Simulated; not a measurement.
Here is a calculation.

File input.yaml:

```yaml
crystal:
  lattice:
    - [1.50659145, 0.8698309792, 5.3990454898]
    - [-1.50659145, 0.8698309792, 5.3990454898]
    - [0.0, -1.7396619584, 5.3990454898]
  atoms:
    - { symbol: Ti, position: [0.5, 0.5, 0.5] }
    - { symbol: Na, position: [0.0, 0.0, 0.0] }
    - { symbol: O, position: [0.23619639, 0.23619639, 0.23619639] }
    - { symbol: O, position: [0.76380361, 0.76380361, 0.76380361] }
hamiltonian:
  xc: pbesol
  pseudopotentials: { kind: paw }
kpoints:
  mp_grid: { grid: [7, 7, 7] }
scf:
  occupations: { method: fermi_dirac, width: 0.05 }
output:
  forces: true
  stress: true
  eigenvalues: true
relax:
  f_tol: 0.01
  max_steps: 40
  cell: { stress_tol: 0.05, p_target: 30.0 }
```

Potentials or basis: built-in PAW.

Command:

```sh
$ dft run input.yaml --threads 2 --pin off --max-ram 5632MiB --backend cpu --events-out ev --progress --plain --runs-dir out
```

Question: Estimate the space group after relaxing (to 0.05 Å).

Answer: R-3m (No. 166).

Question: Estimate the band gap on the k mesh.

Answer: None (metal or under the smearing width).

Final structure:
```xyz
4
Lattice="1.4082 0.8130 5.1477 -1.4082 0.8130 5.1477 0.0000 -1.6261 5.1477" Properties=species:S:1:pos:R:3 pbc="T T T"
Ti    0.0000    0.0000    7.7215
Na    0.0000    0.0000    0.0000
O     0.0000    0.0000    3.7222
O     0.0000    0.0000   11.7208
```

Caveat: an odd number of electrons without spin polarisation forces a metal; a magnetic or distorted state may lie lower; semilocal functionals often make such compounds metallic where correlation or magnetic order opens a gap, which also shifts bond lengths.

Cost: the PBEsol cell relaxation behind this (4 atoms in its input) took 9 s of wall time on 2 threads of Arm Neoverse V2, with a peak memory of 0.37 GiB. The host was shared, so the time is rough. The program was a development build.
